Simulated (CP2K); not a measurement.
# Ir4Ru3 in CP2K: work function with PBE

Aim: the work function of Ir4Ru3 with PBE.

All numbers are computed with CP2K 2026.2; they aren't measurements. Logs are shortened: lines on timing, memory, paths and dates and some standing lists are left out, and cuts for length are marked.

## Step 1: The cell of the first run

The cell holds a slab with vacuum, 7 atoms: a = 2.725 Å, b = 2.725 Å, c = 27.992 Å, α = 90.00°, β = 90.00°, γ = 120.00°.

## Step 2: Work function, PBE (the (0 0 1) slab of IrRu, cut from the database cell, not relaxed)

ir4ru3_workfunction.inp

```
&GLOBAL
  PROJECT ir4ru3_workfunction
  RUN_TYPE ENERGY_FORCE
  PRINT_LEVEL LOW
&END GLOBAL
&FORCE_EVAL
  METHOD QS
  &DFT
    BASIS_SET_FILE_NAME BASIS_MOLOPT_UZH
    POTENTIAL_FILE_NAME POTENTIAL_UZH
    &MGRID
      CUTOFF 450
      REL_CUTOFF 60
      NGRIDS 4
    &END MGRID
    &QS
      METHOD GPW
      EPS_DEFAULT 1.0E-10
    &END QS
    &KPOINTS
      SCHEME MONKHORST-PACK 11 11 1
      GAMMA_CENTERED T
      SYMMETRY T
      SYMMETRY_BACKEND SPGLIB
    &END KPOINTS
    &SCF
      SCF_GUESS ATOMIC
      EPS_SCF 1.0E-6
      MAX_SCF 100
      ADDED_MOS 41
      CHOLESKY OFF
      EPS_EIGVAL 1.0E-7
      &DIAGONALIZATION ON
        ALGORITHM STANDARD
      &END DIAGONALIZATION
      &MIXING ON
        METHOD BROYDEN_MIXING
        ALPHA 0.2
        BETA 1.5
        NBUFFER 8
      &END MIXING
      &SMEAR ON
        METHOD FERMI_DIRAC
        ELECTRONIC_TEMPERATURE 580.23
      &END SMEAR
    &END SCF
    &XC
      &XC_FUNCTIONAL
        &GGA_X_PBE
        &END GGA_X_PBE
        &GGA_C_PBE
        &END GGA_C_PBE
      &END XC_FUNCTIONAL
    &END XC
    &PRINT
      &KPOINTS ON
      &END KPOINTS
      &MULLIKEN ON
      &END MULLIKEN
      &MO ON
        ENERGIES T
        OCCUPATION_NUMBERS T
        &EACH
          QS_SCF 0
        &END EACH
        ADD_LAST NUMERIC
      &END MO
      &LOWDIN ON
      &END LOWDIN
      &HIRSHFELD ON
        SHAPE_FUNCTION DENSITY
      &END HIRSHFELD
      &E_DENSITY_CUBE ON
        STRIDE 1
      &END E_DENSITY_CUBE
      &V_HARTREE_CUBE ON
        STRIDE 1
      &END V_HARTREE_CUBE
      &ELF_CUBE ON
        STRIDE 1
      &END ELF_CUBE
    &END PRINT
  &END DFT
  &SUBSYS
    &CELL
      A 2.7249110840 0.0000000000 0.0000000000
      B -1.3624555420 2.3598422218 0.0000000000
      C 0.0000000000 0.0000000000 27.9920929338
      PERIODIC XYZ
    &END CELL
    &COORD
      SCALED
      Ir  0.0000000000 0.0000000000 0.2679328058
      Ru  0.6666666700 0.3333333400 0.3452885372
      Ir  0.0000000000 0.0000000000 0.4226442686
      Ru  0.6666666700 0.3333333400 0.5000000000
      Ir  0.0000000000 0.0000000000 0.5773557314
      Ru  0.6666666700 0.3333333400 0.6547114628
      Ir  0.0000000000 0.0000000000 0.7320671942
    &END COORD
    &KIND Ir
      BASIS_SET TZVP-MOLOPT-PBE-GTH-q17
      POTENTIAL GTH-PBE-q17
    &END KIND
    &KIND Ru
      BASIS_SET TZVP-MOLOPT-PBE-GTH-q16
      POTENTIAL GTH-PBE-q16
    &END KIND
    &PRINT
      &ATOMIC_COORDINATES ON
      &END ATOMIC_COORDINATES
      &CELL ON
      &END CELL
      &SYMMETRY ON
      &END SYMMETRY
    &END PRINT
  &END SUBSYS
  &PRINT
    &FORCES ON
    &END FORCES
  &END PRINT
&END FORCE_EVAL
```

Potentials or basis: POTENTIAL_UZH Ir GTH-PBE-q17, Ru GTH-PBE-q16; TZVP-MOLOPT-PBE-GTH basis.

Command:

```console
$ OMP_NUM_THREADS=1 mpirun -n 2 cp2k.psmp -i ir4ru3_workfunction.inp -o ir4ru3_workfunction.out
```

ir4ru3_workfunction.out:

```text

 CP2K| version string:                                       CP2K version 2026.2
 CP2K| Input file name                                   ir4ru3_workfunction.inp

 GLOBAL| Force Environment number                                              1
 GLOBAL| Basis set file name                                    BASIS_MOLOPT_UZH
 GLOBAL| Potential file name                                       POTENTIAL_UZH
 GLOBAL| MM Potential file name                                     MM_POTENTIAL
 GLOBAL| Coordinate file name                                      __STD_INPUT__
 GLOBAL| Method name                                                        CP2K
 GLOBAL| Project name                                        ir4ru3_workfunction
 GLOBAL| Run type                                                   ENERGY_FORCE
 GLOBAL| FFT library                                                       FFTW3
 GLOBAL| Diagonalization library                                       ScaLAPACK
 GLOBAL| Cholesky decomposition library                                ScaLAPACK
 GLOBAL| DGEMM library                                                      BLAS
 GLOBAL| Direct generalized diagonalization requested                          F
 GLOBAL| Matrix multiplication library                                 ScaLAPACK
 GLOBAL| Global print level                                                  LOW
 GLOBAL| Total number of message passing processes                             2
 GLOBAL| Number of threads for this process                                    1
 GLOBAL| CPU model name                                                  UNKNOWN

 CELL| Volume [angstrom^3]:                                           179.999241
 CELL| Vector a [angstrom]:       2.725     0.000     0.000   |a| =     2.724911
 CELL| Vector b [angstrom]:      -1.362     2.360     0.000   |b| =     2.724911
 CELL| Vector c [angstrom]:       0.000     0.000    27.992   |c| =    27.992093
 CELL| Angle (b,c), alpha [degree]:                                    90.000000
 CELL| Angle (a,c), beta  [degree]:                                    90.000000
 CELL| Angle (a,b), gamma [degree]:                                   120.000000
 CELL| Numerically orthorhombic:                                              NO
 CELL| Periodicity                                                           XYZ

 CELL_REF| Volume [angstrom^3]:                                       179.999241
 CELL_REF| Vector a [angstrom     2.725     0.000     0.000   |a| =     2.724911
 CELL_REF| Vector b [angstrom    -1.362     2.360     0.000   |b| =     2.724911
 CELL_REF| Vector c [angstrom     0.000     0.000    27.992   |c| =    27.992093
 CELL_REF| Angle (b,c), alpha [degree]:                                90.000000
 CELL_REF| Angle (a,c), beta  [degree]:                                90.000000
 CELL_REF| Angle (a,b), gamma [degree]:                               120.000000
 CELL_REF| Numerically orthorhombic:                                          NO
 CELL_REF| Periodicity                                                       XYZ
[... 9 lines left out ...]
 TOTAL NUMBERS AND MAXIMUM NUMBERS
[... 148 lines left out ...]
  Fermi energy:                                                 0.27515803738676

  Total energy:                                              -703.24601227418088
  Total energy (extrapolated to T->0):                       -703.24484608226794

 MO| EIGENVALUES AND OCCUPATION NUMBERS FOR K POINT 1
 MO|
 MO|  Index      Eigenvalue [a.u.]        Eigenvalue [eV]             Occupation
 MO|      1              -3.133808             -85.275240               2.000000
 MO|      2              -3.133807             -85.275236               2.000000
 MO|      3              -3.113644             -84.726571               2.000000
 MO|      4              -3.113644             -84.726571               2.000000
 MO|      5              -2.413892             -65.685335               2.000000
 MO|      6              -2.413892             -65.685335               2.000000
[... 826 lines left out ...]
 MO|     98               1.065108              28.983049               0.000000
 MO|     99               1.077111              29.309688               0.000000
 MO| Sum:                                                             110.314399
 MO| E(Fermi):            0.275158 a.u.          7.487431 eV

 The electron density is written in Cube    file format to the file:

 ir4ru3_workfunction-ELECTRON_DENSITY-1_0.cube

 !-----------------------------------------------------------------------------!
                     Mulliken Population Analysis

 #  Atom  Element  Kind  Atomic population                           Net charge
       1     Ir       1         16.956772                              0.043228
       2     Ru       2         16.049016                             -0.049016
       3     Ir       1         16.992631                              0.007369
       4     Ru       2         16.003162                             -0.003162
       5     Ir       1         16.992631                              0.007369
       6     Ru       2         16.049016                             -0.049016
       7     Ir       1         16.956772                              0.043228
 # Total charge                            116.000000                 -0.000000

 !-----------------------------------------------------------------------------!

 !-----------------------------------------------------------------------------!
                           Hirshfeld Charges

  #Atom  Element  Kind  Ref Charge     Population                    Net charge
      1       Ir     1      17.000         17.064                        -0.064
      2       Ru     2      16.000         15.893                         0.107
      3       Ir     1      17.000         17.084                        -0.084
      4       Ru     2      16.000         15.917                         0.083
      5       Ir     1      17.000         17.084                        -0.084
      6       Ru     2      16.000         15.893                         0.107
      7       Ir     1      17.000         17.064                        -0.064

  Total Charge                                                            0.000
 !-----------------------------------------------------------------------------!

 LOWDIN POPULATION ANALYSIS

 #  Atom  Element  Kind  Atomic population                           Net charge
       1     Ir       1         16.825621                              0.174379
       2     Ru       2         16.268604                             -0.268604
       3     Ir       1         16.807296                              0.192704
       4     Ru       2         16.196957                             -0.196957
       5     Ir       1         16.807296                              0.192704
       6     Ru       2         16.268604                             -0.268604
       7     Ir       1         16.825621                              0.174379
 # Total charge                            116.000000                 -0.000000

               ----- ELF is computed on the real space grid -----

 ELF is written in Cube    file format to the file:

 ir4ru3_workfunction-ELF_S1-1_0.cube

 ENERGY| Total FORCE_EVAL ( QS ) energy [hartree]           -703.246028284854788

 FORCES| Atomic forces [hartree/bohr]
 FORCES|   Atom     x               y               z               |f|
 FORCES|      1 -1.18989791E-10 -2.12894211E-09  4.75531276E-03   4.75531276E-03
 FORCES|      2  1.22820586E-10  4.06195924E-09 -6.86460360E-03   6.86460360E-03
 FORCES|      3 -2.93082890E-10 -4.29500369E-09 -2.35841919E-03   2.35841919E-03
 FORCES|      4  1.52017805E-10  4.51733646E-09 -4.78515088E-09   6.58233295E-09
 FORCES|      5 -3.08270202E-10 -4.18540109E-09  2.35841106E-03   2.35841106E-03
 FORCES|      6  1.57425477E-10  4.39144028E-09  6.86460624E-03   6.86460624E-03
 FORCES|      7 -1.14037014E-10 -2.18973133E-09 -4.75530248E-03   4.75530248E-03
 FORCES| Sum    -4.02116030E-10  1.71657762E-10 -2.09820095E-12
 FORCES| Total atomic force                                       4.37227733E-10
```

Wall time 4.4 min (2 MPI ranks of Arm Neoverse V1, shared host).

Results:

```yaml
Free_energy: -19136.2976 eV
Largest_force: 0.353 eV/Å
Band_gap_on_the_k_mesh: none (metal or under the smearing width)
Mulliken_charges: Ir +0.04, +0.01; Ru -0.05, -0.00 e
Hirshfeld_charges: Ir -0.06, -0.08; Ru +0.11, +0.08 e
Work_function: 5.54 eV
Work_function_of_the_upper_face: 5.54 eV
Work_function_of_the_lower_face: 5.54 eV
```

Forces on the atoms (eV/Å):
```
Ir   0.000  0.000  0.245
Ru   0.000  0.000 -0.353
Ir   0.000  0.000 -0.121
Ru   0.000  0.000  0.000
Ir   0.000  0.000  0.121
Ru   0.000  0.000  0.353
Ir   0.000  0.000 -0.245
```

Caveat: Mulliken charges move with the basis; the basis of atomic orbitals isn't converged, which shifts pressures, moduli and gaps. The run has no spin-orbit coupling, so splittings on Ir are missing.
